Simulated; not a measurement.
Kick test of a cell of LiNbO2

It was relaxed at this level from a cell as deposited in COD.

Method: DFT PBE, scalar-relativistic, plane waves, PAW. Cutoff 420 eV; k points 12×12×4 on the computed 8-atom cell (Γ-centred); Gaussian smearing, width 0.02 eV; no spin polarisation.

The cell below (8 atoms, space group P6_3/mmc (No. 194)) is relaxed within its symmetry.

```cif
data_structure
_symmetry_space_group_name_H-M 'P 1'
_symmetry_Int_Tables_number 1
_cell_length_a 2.9203
_cell_length_b 2.9203
_cell_length_c 10.5320
_cell_angle_alpha 90.000
_cell_angle_beta 90.000
_cell_angle_gamma 120.000
_cell_volume 77.79
loop_
_atom_site_label
_atom_site_type_symbol
_atom_site_fract_x
_atom_site_fract_y
_atom_site_fract_z
_atom_site_occupancy
Li1 Li 0.00000 0.00000 0.00000 1
Li2 Li 0.00000 0.00000 0.50000 1
Nb1 Nb 0.33333 0.66667 0.75000 1
Nb2 Nb 0.66667 0.33333 0.25000 1
O1 O 0.33333 0.66667 0.12381 1
O2 O 0.66667 0.33333 0.62381 1
O3 O 0.33333 0.66667 0.37619 1
O4 O 0.66667 0.33333 0.87619 1
```

For the test it was strained at random (σ = 1.5 % a component), the atoms were moved at random (σ = 0.05 Å), and all was relaxed again on a coarse 6×6×2 mesh (in the run’s order of axes) with 0.10 eV smearing, with no symmetry imposed.

Question: What happens?

Answer: It returns, within 1 meV/atom of the unmoved cell on that mesh and with the same symmetry when read at 0.1 Å. So it is stable against the distortions that fit this cell and that this random move excites. Modes that don't fit the cell aren't tested.

Wall times with 8 atoms in the input, where recorded: PBE single point, 2 s; PBE cell relaxation (2 runs), 35 to 68 s each. They ran on one thread of Arm Neoverse V2. Launch command: `dft run input.yaml --threads 1 --pin off --max-ram 2560MiB --backend cpu --events-out ev --progress --plain --runs-dir out`. Each time covers all that its run computed. The hosts were shared, and the program was a development build.
